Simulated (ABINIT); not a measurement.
# YN (F-43m) in ABINIT: reference runs

Aim: a first look at YN with PBE, on the cell as given and on a disturbed one.

All numbers are computed with ABINIT 10.8.3 (patched build); they aren't measurements. Logs are shortened: lines on timing, memory, paths and dates and some standing lists are left out, and cuts for length are marked. The log counts tension as positive stress, the text compression.

### 1 Starting point

It takes space group F-43m (No. 216, cubic). Conventional cell: a = 5.296 Å, b = 5.296 Å, c = 5.296 Å, α = 90.00°, β = 90.00°, γ = 90.00°. Around Y (site symmetry -43m) lie 4 N at 2.29 Å. Around N (site symmetry -43m) lie 4 Y at 2.29 Å.

The cell comes from a database or a generator and needn't be the stable form of this composition.

### 2 Single point, PBE

Contents of run.abi:

```
pp_dirpath "./"
pseudos "Y.GGA_PBE-JTH.xml, N.GGA_PBE-JTH.xml"

acell 3*1.0 Angstrom
rprim
     0.0000000000     2.6479930000     2.6479930000
     2.6479930000     0.0000000000     2.6479930000
     2.6479930000     2.6479930000     0.0000000000
ntypat 2
znucl 39 7
natom 2
typat 1 2
xred
     0.0000000000     0.0000000000     0.0000000000
     0.2500000000     0.2500000000     0.2500000000

ecut 26.0
pawecutdg 48.0
pawxcdev 0

kptopt 1
ngkpt 9 9 9
nshiftk 1
shiftk 0.0 0.0 0.0

ixc 11

nband 12
occopt 3
tsmear 0.00183747

nstep 100
tolvrs 1.0e-9

iomode 3
prtwf 0
prteig 0
prtebands 0
prtden 1
prtvha 1
prtvclmb 1
prtpot 1
```

Potentials or basis: JTH PAW PBE v2.0.

Launch:

```bash
$ abinit run.abi > log 2>&1
```

run.abo:

```text
.Version 10.8.3 of ABINIT
 Symmetries : space group F-4 3 m (#216); Bravais cF (face-center cubic)
================================================================================
 Values of the parameters that define the memory need of the present run
     intxc =       0    ionmov =       0      iscf =      17    lmnmax =      18
     lnmax =       6     mgfft =      36  mpssoang =       3    mqgrid =    3001
     natom =       2  nloc_mem =       2    nspden =       1   nspinor =       1
    nsppol =       1      nsym =      24    n1xccc =       1    ntypat =       2
    occopt =       3   xclevel =       2
       mpw =        1604          nfft =       46656          nkpt =          35
 PAW method is used; the additional fine FFT grid is defined by:
   mgfftf=        48    nfftf =    110592
================================================================================
================================================================================

--------------------------------------------------------------------------------
------------- Echo of variables that govern the present computation ------------
--------------------------------------------------------------------------------
 -outvars: echo values of preprocessed input variables --------
            acell      1.8897261259E+00  1.8897261259E+00  1.8897261259E+00 Bohr
              amu      8.89058500E+01  1.40067400E+01
             ecut      2.60000000E+01 Hartree
              ixc          11
         kptrlatt        9    0    0      0    9    0      0    0    9
          kptrlen      6.36902872E+01
            natom           2
            nband          12
            ngfft          36      36      36
          ngfftdg          48      48      48
             nkpt          35
            nstep         100
             nsym          24
           ntypat           2
           occopt           3
        pawecutdg      4.80000000E+01 Hartree
         pawxcdev           0
        prtebands           0
           prteig           0
           prtpot           1
         prtvclmb           1
           prtvha           1
            prtwf           0
            rprim      0.0000000000E+00  2.6479930000E+00  2.6479930000E+00
                       2.6479930000E+00  0.0000000000E+00  2.6479930000E+00
                       2.6479930000E+00  2.6479930000E+00  0.0000000000E+00
          spgroup         216
           tolvrs      1.00000000E-09
           tsmear      1.83747000E-03 Hartree
            typat      1  2
           useylm           1
           xangst      0.0000000000E+00  0.0000000000E+00  0.0000000000E+00
                       1.3239965000E+00  1.3239965000E+00  1.3239965000E+00
            xcart      0.0000000000E+00  0.0000000000E+00  0.0000000000E+00
                       2.5019907767E+00  2.5019907767E+00  2.5019907767E+00
             xred      0.0000000000E+00  0.0000000000E+00  0.0000000000E+00
                       2.5000000000E-01  2.5000000000E-01  2.5000000000E-01
            znucl       39.00000    7.00000

================================================================================

 chkinp: Checking input parameters for consistency.

================================================================================
== DATASET  1 ==================================================================

--- !DatasetInfo
iteration_state: {dtset: 1, }
dimensions: {natom: 2, nkpt: 35, mband: 12, nsppol: 1, nspinor: 1, nspden: 1, mpw: 1604, }
cutoff_energies: {ecut:  26.0, pawecutdg:  48.0, }
electrons: {nelect:   1.60000000E+01, charge:   0.00000000E+00, occopt:   3.00000000E+00, tsmear:   1.83747000E-03, }
meta: {optdriver: 0, ionmov: 0, optcell: 0, iscf: 17, paral_kgb: 0, }
...

 Exchange-correlation functional for the present dataset will be:
  GGA: Perdew-Burke-Ernzerhof functional - ixc=11
  J.P.Perdew, K.Burke, M.Ernzerhof, PRL 77, 3865 (1996)

 Real(R)+Recip(G) space primitive vectors, cartesian coordinates (Bohr,Bohr^-1):
 R(1)=  0.0000000  5.0039816  5.0039816  G(1)= -0.0999204  0.0999204  0.0999204
 R(2)=  5.0039816  0.0000000  5.0039816  G(2)=  0.0999204 -0.0999204  0.0999204
 R(3)=  5.0039816  5.0039816  0.0000000  G(3)=  0.0999204  0.0999204 -0.0999204
 Unit cell volume ucvol=  2.5059771E+02 bohr^3
 Angles (23,13,12)=  6.00000000E+01  6.00000000E+01  6.00000000E+01 degrees

 Coarse grid specifications (used for wave-functions):

 getcut: wavevector=  0.0000  0.0000  0.0000  ngfft=  36  36  36
         ecut(hartree)=     26.000   => boxcut(ratio)=   2.21626

 getcut : COMMENT -
[... 44 lines left out ...]
 ETOT  6  -48.849383445309    -2.998E-05 9.465E-04 9.451E-04
 ETOT  7  -48.849383646240    -2.009E-07 3.707E-04 4.356E-04
 ETOT  8  -48.849384218184    -5.719E-07 6.561E-04 1.959E-04
 ETOT  9  -48.849384061503     1.567E-07 3.291E-04 2.264E-05
 ETOT 10  -48.849384050463     1.104E-08 4.958E-04 6.273E-06
 ETOT 11  -48.849384043797     6.666E-09 2.109E-04 3.186E-07
 ETOT 12  -48.849384043744     5.252E-11 2.752E-04 9.274E-09
 ETOT 13  -48.849384043745    -5.613E-13 1.077E-04 9.401E-10

 At SCF step   13       nres2   =  9.40E-10 < tolvrs=  1.00E-09 =>converged.

 Cartesian components of stress tensor (hartree/bohr^3)
  sigma(1 1)=  3.77038659E-05  sigma(3 2)=  0.00000000E+00
  sigma(2 2)=  3.77038659E-05  sigma(3 1)=  0.00000000E+00
  sigma(3 3)=  3.77038659E-05  sigma(2 1)=  0.00000000E+00

--- !ResultsGS
iteration_state: {dtset: 1, }
comment   : Summary of ground state results
lattice_vectors:
- [  0.0000000,   5.0039816,   5.0039816, ]
- [  5.0039816,   0.0000000,   5.0039816, ]
- [  5.0039816,   5.0039816,   0.0000000, ]
lattice_lengths: [   7.07670,    7.07670,    7.07670, ]
lattice_angles: [ 60.000,  60.000,  60.000, ] # degrees, (23, 13, 12)
lattice_volume:   2.5059771E+02
convergence: {deltae: -5.613E-13, res2:  9.401E-10, residm:  1.077E-04, diffor: null, }
etotal    :  -4.88493840E+01
entropy   :   0.00000000E+00
fermie    :   2.70290296E-01
cartesian_stress_tensor: # hartree/bohr^3
- [  3.77038659E-05,   0.00000000E+00,   0.00000000E+00, ]
- [  0.00000000E+00,   3.77038659E-05,   0.00000000E+00, ]
- [  0.00000000E+00,   0.00000000E+00,   3.77038659E-05, ]
pressure_GPa:  -1.1093E+00
xred      :
- [  0.0000E+00,   0.0000E+00,   0.0000E+00,  Y]
- [  2.5000E-01,   2.5000E-01,   2.5000E-01,  N]
cartesian_forces: # hartree/bohr
- [ -2.69050275E-29,   5.04469265E-30,   2.69050275E-29, ]
- [  2.69050275E-29,  -5.04469265E-30,  -2.69050275E-29, ]
force_length_stats: {min:   3.83824169E-29, max:   3.83824169E-29, mean:   3.83824169E-29, }
...

 Integrated electronic density in atomic spheres:
 ------------------------------------------------
 Atom  Sphere_radius  Integrated_density
    1        2.22007          8.12437899
    2        1.20497          2.48753280

================================================================================

 ----iterations are completed or convergence reached----

 Mean square residual over all n,k,spin=   32.639E-08; max=  10.773E-05
 reduced coordinates (array xred) for    2 atoms
       0.000000000000      0.000000000000      0.000000000000
       0.250000000000      0.250000000000      0.250000000000
 rms dE/dt=  1.6054E-28; max dE/dt=  3.3658E-28; dE/dt below (all hartree)
    1       0.000000000000      0.000000000000      0.000000000000
    2       0.000000000000      0.000000000000     -0.000000000000

 cartesian coordinates (angstrom) at end:
    1      0.00000000000000     0.00000000000000     0.00000000000000
    2      1.32399650000000     1.32399650000000     1.32399650000000

 cartesian forces (hartree/bohr) at end:
    1     -0.00000000000000     0.00000000000000     0.00000000000000
    2      0.00000000000000    -0.00000000000000    -0.00000000000000
 frms,max,avg= 2.2160099E-29 2.6905027E-29   0.000E+00  0.000E+00  0.000E+00 h/b

 cartesian forces (eV/Angstrom) at end:
    1     -0.00000000000000     0.00000000000000     0.00000000000000
    2      0.00000000000000    -0.00000000000000    -0.00000000000000
 frms,max,avg= 1.1395181E-27 1.3835121E-27   0.000E+00  0.000E+00  0.000E+00 e/A
 length scales=  1.889726125908  1.889726125908  1.889726125908 bohr
              =  1.000000000000  1.000000000000  1.000000000000 angstroms
 Fermi (or HOMO) energy (hartree) =   0.27029   Average Vxc (hartree)=  -0.36573
 Eigenvalues (hartree) for nkpt=  35  k points:
 kpt#   1, nband= 12, wtk=  0.00137, kpt=  0.0000  0.0000  0.0000 (reduced coord)
  -1.25201   -0.51267   -0.51267   -0.51267   -0.20353    0.17518    0.17518    0.17518
   0.30526    0.42930    0.42930    0.54227
      occupation numbers for kpt#   1
   2.00000    2.00000    2.00000    2.00000    2.00000    2.00000    2.00000    2.00000
   0.00000    0.00000    0.00000    0.00000
 prteigrs : prtvol=0 or 1, do not print more k-points.

--- !EnergyTerms
iteration_state     : {dtset: 1, }
comment             : Components of total free energy in Hartree
kinetic             :  1.67449515082846E+01
hartree             :  9.73112431481615E+00
xc                  : -1.07250155124732E+01
Ewald energy        : -3.78500006170541E+01
psp_core            :  1.16051856322968E+00
local_psp           : -3.91769296302327E+01
PAW spherical_terms :  1.12659610035082E+01
internal            : -4.88493903699213E+01
'-kT*entropy'       : -2.04012406724890E-12
total_energy        : -4.88493903699234E+01
total_energy_eV     : -1.32925962923669E+03
...

--- !EnergyTermsDC
iteration_state     : {dtset: 1, }
comment             : '"Double-counting" decomposition of free energy'
band_energy         : -4.85652504890639E+00
Ewald energy        : -3.78500006170541E+01
psp_core            :  1.16051856322968E+00
xc_dc               : -9.69559403179762E+00
PAW spherical_terms :  2.39221709078558E+00
internal            : -4.88493840437428E+01
'-kT*entropy'       : -2.04012406724890E-12
total_energy_dc     : -4.88493840437449E+01
total_energy_dc_eV  : -1.32925945709260E+03
...

--- !EnergyTermsWithPAWCore
iteration_state     : {dtset: 1, }
comment             : 'Components of total free energy, including PAW core contributions'
Total energy        : -3.44022913832633E+03
Total energy DC     : -3.44022913200015E+03
Total energy (eV)   : -9.36134038576761E+04
Total energy DC (eV): -9.36134036855320E+04
...

 Cartesian components of stress tensor (hartree/bohr^3)
  sigma(1 1)=  3.77038659E-05  sigma(3 2)=  0.00000000E+00
  sigma(2 2)=  3.77038659E-05  sigma(3 1)=  0.00000000E+00
  sigma(3 3)=  3.77038659E-05  sigma(2 1)=  0.00000000E+00

-Cartesian components of stress tensor (GPa)         [Pressure= -1.1093E+00 GPa]
- sigma(1 1)=  1.10928603E+00  sigma(3 2)=  0.00000000E+00
- sigma(2 2)=  1.10928603E+00  sigma(3 1)=  0.00000000E+00
- sigma(3 3)=  1.10928603E+00  sigma(2 1)=  0.00000000E+00

== END DATASET(S) ==============================================================
================================================================================

 -outvars: echo values of variables after computation  --------
            acell      1.8897261259E+00  1.8897261259E+00  1.8897261259E+00 Bohr
           etotal     -4.8849384044E+01
            fcart     -2.6905027471E-29  5.0446926509E-30  2.6905027471E-29
                       2.6905027471E-29 -5.0446926509E-30 -2.6905027471E-29
            rprim      0.0000000000E+00  2.6479930000E+00  2.6479930000E+00
                       2.6479930000E+00  0.0000000000E+00  2.6479930000E+00
                       2.6479930000E+00  2.6479930000E+00  0.0000000000E+00
           strten      3.7703865866E-05  3.7703865866E-05  3.7703865866E-05
                       0.0000000000E+00  0.0000000000E+00  0.0000000000E+00
           xangst      0.0000000000E+00  0.0000000000E+00  0.0000000000E+00
                       1.3239965000E+00  1.3239965000E+00  1.3239965000E+00
             xred      0.0000000000E+00  0.0000000000E+00  0.0000000000E+00
                       2.5000000000E-01  2.5000000000E-01  2.5000000000E-01
 Calculation completed.
```

Run time: 13 s. Hardware: 1 thread of AMD EPYC 9R45 (Zen 5), shared host; peak memory 0.14 GiB.

Results:

- Free energy: -1329.2595 eV
- Pressure: -1.1 GPa
- Band gap on the k mesh: 2.10 eV, indirect (least direct gap 2.32 eV)
- Valence electrons inside the program's atomic spheres: Y 8.12; N 2.49

Caveat: an odd mesh through Γ misses points on the zone boundary, where band edges often lie. Expect the measured gap to be larger: semilocal functionals such as PBE lack the derivative discontinuity.

### 3 Single point, PBE (atoms moved at random, drawn with an rms of 0.05 Å)

Contents of run.abi:

```
# Pseudopotentials
pp_dirpath "./"
pseudos "Y.GGA_PBE-JTH.xml, N.GGA_PBE-JTH.xml"

# Structure
acell 3*1.0 Angstrom
rprim
     0.0000000000     2.6479930000     2.6479930000
     2.6479930000     0.0000000000     2.6479930000
     2.6479930000     2.6479930000     0.0000000000
ntypat 2
znucl 39 7
natom 2
typat 1 2
xcart
    -0.0182995605    -0.0114941456     0.0574357002
     2.5217464941     2.4810991520     2.5406565404
chkprim 0
chksymtnons 0
tolsym 1.0e-6

# Plane-wave basis
ecut 26.0
pawecutdg 48.0
pawxcdev 0

# k points
kptopt 1
ngkpt 9 9 9
nshiftk 1
shiftk 0.0 0.0 0.0

# Exchange and correlation
ixc 11

# Bands and occupations
nband 12
occopt 3
tsmear 0.00183747

# SCF cycle
nstep 100
tolvrs 1.0e-9

# Output
iomode 3
prtwf 0
prteig 0
prtebands 0
prtden 1
prtvha 1
prtvclmb 1
prtpot 1
```

Potentials or basis: JTH PAW PBE v2.0.

Launch:

```bash
$ abinit run.abi > log 2>&1
```

run.abo:

```text
.Version 10.8.3 of ABINIT
 Symmetries : space group P1 (#  1); Bravais aP (primitive triclinic)
================================================================================
 Values of the parameters that define the memory need of the present run
     intxc =       0    ionmov =       0      iscf =      17    lmnmax =      18
     lnmax =       6     mgfft =      36  mpssoang =       3    mqgrid =    3001
     natom =       2  nloc_mem =       2    nspden =       1   nspinor =       1
    nsppol =       1      nsym =       1    n1xccc =       1    ntypat =       2
    occopt =       3   xclevel =       2
       mpw =        1604          nfft =       46656          nkpt =         365
 PAW method is used; the additional fine FFT grid is defined by:
   mgfftf=        48    nfftf =    110592
================================================================================
================================================================================

--------------------------------------------------------------------------------
------------- Echo of variables that govern the present computation ------------
--------------------------------------------------------------------------------
 -outvars: echo values of preprocessed input variables --------
            acell      1.8897261259E+00  1.8897261259E+00  1.8897261259E+00 Bohr
              amu      8.89058500E+01  1.40067400E+01
          chkprim           0
      chksymtnons           0
             ecut      2.60000000E+01 Hartree
                       outvar_i_n : Printing only first  50 k-points.
              ixc          11
                       outvar_i_n : Printing only first  50 k-points.
         kptrlatt        9    0    0      0    9    0      0    0    9
          kptrlen      6.36902872E+01
            natom           2
            nband          12
            ngfft          36      36      36
          ngfftdg          48      48      48
             nkpt         365
            nstep         100
             nsym           1
           ntypat           2
                       prtocc : prtvol=0, do not print more k-points.
           occopt           3
        pawecutdg      4.80000000E+01 Hartree
         pawxcdev           0
        prtebands           0
           prteig           0
           prtpot           1
         prtvclmb           1
           prtvha           1
            prtwf           0
[... 171 lines left out ...]
 Fermi (or HOMO) energy (hartree) =   0.27030   Average Vxc (hartree)=  -0.36572
 Eigenvalues (hartree) for nkpt= 365  k points:
 kpt#   1, nband= 12, wtk=  0.00137, kpt=  0.0000  0.0000  0.0000 (reduced coord)
  -1.25199   -0.51278   -0.51264   -0.51258   -0.20354    0.17449    0.17502    0.17605
   0.30524    0.42926    0.42929    0.54325
      occupation numbers for kpt#   1
   2.00000    2.00000    2.00000    2.00000    2.00000    2.00000    2.00000    2.00000
   0.00000    0.00000    0.00000    0.00000
 prteigrs : prtvol=0 or 1, do not print more k-points.

--- !EnergyTerms
iteration_state     : {dtset: 1, }
comment             : Components of total free energy in Hartree
kinetic             :  1.67452689641495E+01
hartree             :  9.73203745127314E+00
xc                  : -1.07250757779478E+01
Ewald energy        : -3.78491437029877E+01
psp_core            :  1.16051856322968E+00
local_psp           : -3.91790082809147E+01
PAW spherical_terms :  1.12660856647360E+01
internal            : -4.88493171184620E+01
'-kT*entropy'       : -2.05102483317588E-12
total_energy        : -4.88493171184641E+01
total_energy_eV     : -1.32925763596294E+03
...

--- !EnergyTermsDC
iteration_state     : {dtset: 1, }
comment             : '"Double-counting" decomposition of free energy'
band_energy         : -4.85643899528185E+00
Ewald energy        : -3.78491437029877E+01
psp_core            :  1.16051856322968E+00
xc_dc               : -9.69648655828210E+00
PAW spherical_terms :  2.39223902439545E+00
internal            : -4.88493116689265E+01
'-kT*entropy'       : -2.05102483317588E-12
total_energy_dc     : -4.88493116689286E+01
total_energy_dc_eV  : -1.32925748767352E+03
...

--- !EnergyTermsWithPAWCore
iteration_state     : {dtset: 1, }
comment             : 'Components of total free energy, including PAW core contributions'
Total energy        : -3.44022906507487E+03
Total energy DC     : -3.44022905962533E+03
Total energy (eV)   : -9.36134018644023E+04
Total energy DC (eV): -9.36134017161129E+04
...

 Cartesian components of stress tensor (hartree/bohr^3)
  sigma(1 1)=  3.72011848E-05  sigma(3 2)=  1.67630538E-05
  sigma(2 2)=  3.65389496E-05  sigma(3 1)= -3.73348525E-06
  sigma(3 3)=  3.65723393E-05  sigma(2 1)= -8.25524763E-06

-Cartesian components of stress tensor (GPa)         [Pressure= -1.0818E+00 GPa]
- sigma(1 1)=  1.09449664E+00  sigma(3 2)=  4.93186071E-01
- sigma(2 2)=  1.07501301E+00  sigma(3 1)= -1.09842928E-01
- sigma(3 3)=  1.07599537E+00  sigma(2 1)= -2.42877771E-01

== END DATASET(S) ==============================================================
================================================================================

 -outvars: echo values of variables after computation  --------
            acell      1.8897261259E+00  1.8897261259E+00  1.8897261259E+00 Bohr
           etotal     -4.8849311669E+01
            fcart      3.0013640614E-03 -6.4853643029E-04 -1.4763681121E-03
                      -3.0013640614E-03  6.4853643029E-04  1.4763681121E-03
            rprim      0.0000000000E+00  2.6479930000E+00  2.6479930000E+00
                       2.6479930000E+00  0.0000000000E+00  2.6479930000E+00
                       2.6479930000E+00  2.6479930000E+00  0.0000000000E+00
           strten      3.7201184796E-05  3.6538949576E-05  3.6572339321E-05
                       1.6763053834E-05 -3.7334852502E-06 -8.2552476301E-06
           xangst     -9.6837103796E-03 -6.0824399062E-03  3.0393663617E-02
                       1.3344507754E+00  1.3129411283E+00  1.3444575410E+00
             xred      6.4189999919E-03  5.0589999944E-03 -8.7159999863E-03
                       2.4980199983E-01  2.5792499982E-01  2.4602299983E-01
 Calculation completed.
```

It took 2 min on 1 thread of AMD EPYC 9R45 (Zen 5), shared host; peak memory 0.38 GiB.

What came out:

```
Free energy                                           : -1329.2575 eV
Pressure                                              : -1.1 GPa
Largest force                                         : 0.175 eV/Å
Band gap on the k mesh                                : 2.10 eV, indirect (least direct gap 2.31 eV)
Valence electrons inside the program's atomic spheres : Y 8.13; N 2.53
```

Forces in eV/Å, atoms in the order of the input:
```
Y    0.154 -0.033 -0.076
N   -0.154  0.033  0.076
```

Levels at points of the mesh, in eV from the valence-band top:
| k point | band 6 | band 7 | band 8 | band 9 | band 10 | band 11 |
| --- | --- | --- | --- | --- | --- | --- |
| (0.00, 0.00, 0.00) | -1.46 | -1.45 | -1.42 | 2.10 | 5.47 | 5.47 |

Caveat: an odd mesh through Γ misses points on the zone boundary, where band edges often lie.
